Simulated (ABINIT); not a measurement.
A calculation with ABINIT 10.8.3 (patched build) of MnRh (ASE script, structure from a POSCAR):

run.py

```python
import json, os
import numpy as np
from ase.units import GPa
from ase.calculators.abinit import Abinit, AbinitProfile
from ase.io import read

atoms = read('POSCAR')
atoms.set_initial_magnetic_moments([0.6, 4.0])

profile = AbinitProfile(command='abinit', pp_paths=[os.path.abspath('pseudos')])
params = dict(
    pps='pawxml', xc='PBE',
    ecut=707.496,
    pawecutdg=1306.1465,
    kptopt=1,
    ngkpt=[9, 9, 9],
    nshiftk=1,
    shiftk=[0.0, 0.0, 0.0],
    ixc=11,
    nband=22,
    occopt=3,
    tsmear=0.05,
    nstep=100,
    tolvrs=1e-09,
    prtwf=0,
    prtden=0,
)

atoms.calc = Abinit(profile=profile, directory='run', **params)
energy = atoms.get_potential_energy()
forces = atoms.get_forces()
stress = atoms.get_stress()
print(f'energy {energy:.6f} eV')
print('forces (eV/A)')
print(np.round(forces, 5))
print('stress (GPa, Voigt, tension positive)', np.round(stress / GPa, 4))
json.dump(dict(energy=energy, forces=forces.tolist(), stress=stress.tolist(), cell=atoms.cell.tolist(), frac=atoms.get_scaled_positions(wrap=False).tolist()), open('results.json', 'w'))
```

Contents of POSCAR:

```
MnRh
1.0
    3.0440000000      0.0000000000      0.0000000000
    0.0000000000      3.0440000000      0.0000000000
    0.0000000000      0.0000000000      3.0440000000
Rh Mn
1 1
Direct
    0.5000000000      0.5000000000      0.5000000000
    0.0000000000      0.0000000000      0.0000000000
```

Potentials or basis: JTH PAW PBE v2.0.

Launch:

```bash
$ python run.py
```

Problem. Write the same calculation in another form: native input, structure from a POSCAR.

Solution. As run:

Contents of run.abi:

```
# Pseudopotentials
pp_dirpath "./"
pseudos "Rh.GGA_PBE-JTH.xml, Mn.GGA_PBE-JTH.xml"

# Structure
structure "poscar:POSCAR"
natom 2

# Plane-wave basis
ecut 26.0
pawecutdg 48.0

# k points
kptopt 1
ngkpt 9 9 9
nshiftk 1
shiftk 0.0 0.0 0.0

# Exchange and correlation
ixc 11

# Bands and occupations
nband 22
occopt 3
tsmear 0.00183747

# Spin
nsppol 2
spinat
     0.0000000000     0.0000000000     0.6000000000
     0.0000000000     0.0000000000     4.0000000000

# SCF cycle
nstep 100
tolvrs 1.0e-9

# Output
iomode 3
prtwf 0
prtden 0
prteig 0
prtebands 0
enunit 1
```

POSCAR

```
MnRh
1.0
    3.0440000000      0.0000000000      0.0000000000
    0.0000000000      3.0440000000      0.0000000000
    0.0000000000      0.0000000000      3.0440000000
Rh Mn
1 1
Direct
    0.5000000000      0.5000000000      0.5000000000  Rh
    0.0000000000      0.0000000000      0.0000000000  Mn
```

Potentials or basis: JTH PAW PBE v2.0.

Command:

```sh
$ abinit run.abi > log 2>&1
```

Both were run:

|  | ASE script, structure from a POSCAR | native input, structure from a POSCAR |
| --- | --- | --- |
| Pressure | -1.7 GPa | -1.7 GPa |
| Band gap on the k mesh | none (metal or under the smearing width) | none (metal or under the smearing width) |
| Net moment | 4.08 μB per cell | 4.08 μB per cell |
| Site moments | Rh +0.52; Mn +3.42 μB | Rh +0.52; Mn +3.42 μB |
| Valence electrons inside the program's atomic spheres | Rh 14.87; Mn 13.13 | Rh 14.87; Mn 13.13 |

Keys that steer only the numerical path or the files written may differ.

Caveat: small starting moments can end in a higher magnetic state in this program.

Run times: of two timed runs behind this (PBE single point; inputs of 2 atoms), the shorter took 2.7 min of wall time and the longer 2.8 min, on one thread of Arm Neoverse N1. The hosts were shared with other jobs.
